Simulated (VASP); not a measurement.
Crystal: CsI.

```xyz
2
Lattice="0.0000 3.9051 3.9051 3.9051 0.0000 3.9051 3.9051 3.9051 0.0000" Properties=species:S:1:pos:R:3 pbc="T T T"
Cs    0.0000    0.0000    0.0000
I     3.9051    3.9051    3.9051
```

The cell comes from a database or a generator and needn't be the stable form of this composition.

```yaml
Program: VASP 6.6.1
Task: relaxation of cell and atoms
Functional: PBEsol
Dispersion: D3
Potentials_or_basis: VASP PAW PBE potentials, release 54 (Cs_sv, I)
Cutoff: 600 eV
k_mesh: 6 × 6 × 6
Occupations: gaussian, width 0.1 eV
Spin: no spin polarisation
```

At the start: pressure -0.5 GPa; volume 59.55 Å³/atom.

Q: Where does the relaxation end?

A: Over 3 steps the energy falls by 5.8 meV/atom and the volume is 56.22 Å³/atom (-5.6 %); space group Fm-3m (No. 225, to 0.05 Å).

Step by step:
```
step  energy change (eV)  largest force (eV/Å)  pressure (GPa)  volume (Å³)
   1              0.0000                0.0000           -0.50       119.10
   2             -0.0079                0.0000           -0.30       115.95
   3             -0.0117                0.0000           -0.04       112.45
```

Final structure:
```
Cs I
1.0
     0.00000    3.83095    3.83095
     3.83095    0.00000    3.83095
     3.83095    3.83095    0.00000
Cs I
1 1
Direct
  0.00000 0.00000 0.00000
  0.50000 0.50000 0.50000
```

Caveat: the PAW data sets were made with another functional, which shifts forces and pressure a little.

Run time: the PBEsol+D3 cell relaxation behind this (2 atoms in its input) needed 86 s on one MPI rank of Intel Xeon Platinum 8488C (Sapphire Rapids). Command: `mpirun -np 1 vasp_std > vasp.out`. The host was shared, so the time is rough.
